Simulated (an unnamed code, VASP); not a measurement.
TiO in VASP and in the unnamed code

The input INCAR:

```
PREC = Accurate ; ENCUT = 520
EDIFF = 1E-7 ; ISMEAR = -1
SIGMA = 0.05 ; LREAL = F
LASPH = T ; NELM = 60
ALGO = Normal ; ISIF = 2
LWAVE = F ; LCHARG = F
GGA = PE ; NBANDS = 36
```

The input KPOINTS:

```
Automatic mesh
0
Gamma
  6 6 9
```

The input POSCAR:

```
TiO
1.0
    4.9556029525      0.0000000000      0.0000000000
   -2.4778014763      4.2916780480      0.0000000000
    0.0000000000      0.0000000000      2.8540288761
Ti O
3 3
Direct
    0.0000000000      0.0000000000      0.0000000000
    0.3333333333      0.6666666667      0.5000000000
    0.6666666667      0.3333333333      0.5000000000
    0.0000000000      0.3944407600      0.0000000000
    0.3944407600      0.0000000000      0.0000000000
    0.6055592400      0.6055592400      0.0000000000
```

input.yaml

```yaml
crystal:
  lattice:
    - [4.9556029525, 0.0, 0.0]
    - [-2.4778014763, 4.291678048, 0.0]
    - [0.0, 0.0, 2.8540288761]
  atoms:
    - { symbol: Ti, position: [0.0, 0.0, 0.0] }
    - { symbol: Ti, position: [0.3333333333, 0.6666666667, 0.5] }
    - { symbol: Ti, position: [0.6666666667, 0.3333333333, 0.5] }
    - { symbol: O, position: [0.0, 0.39444076, 0.0] }
    - { symbol: O, position: [0.39444076, 0.0, 0.0] }
    - { symbol: O, position: [0.60555924, 0.60555924, 0.0] }
hamiltonian:
  xc: pbe
  pseudopotentials: { kind: paw }
kpoints:
  mp_grid: { grid: [6, 6, 9] }
scf:
  occupations: { method: fermi_dirac, width: 0.05 }
output:
  forces: true
  stress: true
  eigenvalues: true
```

Change from the starting cell: volume scaled by 0.98.

Alike in both runs: task single point; functional PBE; k mesh 6 × 6 × 9; occupations fermi-dirac, width 0.05 eV; no spin polarisation.

|  | VASP | unnamed code |
| --- | --- | --- |
| version | VASP 6.6.1 | unnamed code |
| potentials or method | VASP PAW PBE potentials, release 64 (Ti_sv, O) | unnamed-code PAW |
| plane-wave cutoff (eV) | 520 | 420 |
| valence electrons in the cell | 54 | 54 |

VASP gave:

```
gap on the k mesh at the Fermi level (eV)       : none
pressure (GPa)                                  : 8.1
largest component of the traceless stress (GPa) : 0.91
rms of the force components (eV/Å)              : 0.025
```

Q: What did the unnamed code give for the same quantities?

A: gap on the k mesh at the Fermi level (eV): none; pressure (GPa): 7.4; largest component of the traceless stress (GPa): 0.85; rms of the force components (eV/Å): 0.019.

Atom by atom the forces differ by 0.007 eV/Å (rms over components). A gap of «none» marks a metal or a gap that the smearing closes.

Caveats: semilocal functionals often make such compounds metallic where correlation or magnetic order opens a gap, which also shifts bond lengths; the pressure holds a Pulay correction of +0.6 GPa for the finite cutoff (unnamed code).

Time and hardware:

- unnamed code: 3.5 s of wall time on 2 threads of an Intel Xeon at 2.7 GHz, started by `dft run input.yaml --threads 2 --pin off --max-ram 5120MiB --backend cpu --events-out ev --progress --plain --runs-dir out`.

Each time is that of a single run on a host shared with other jobs, which can slow it. A run may also have computed things that aren't shown. The unnamed code was a development build.
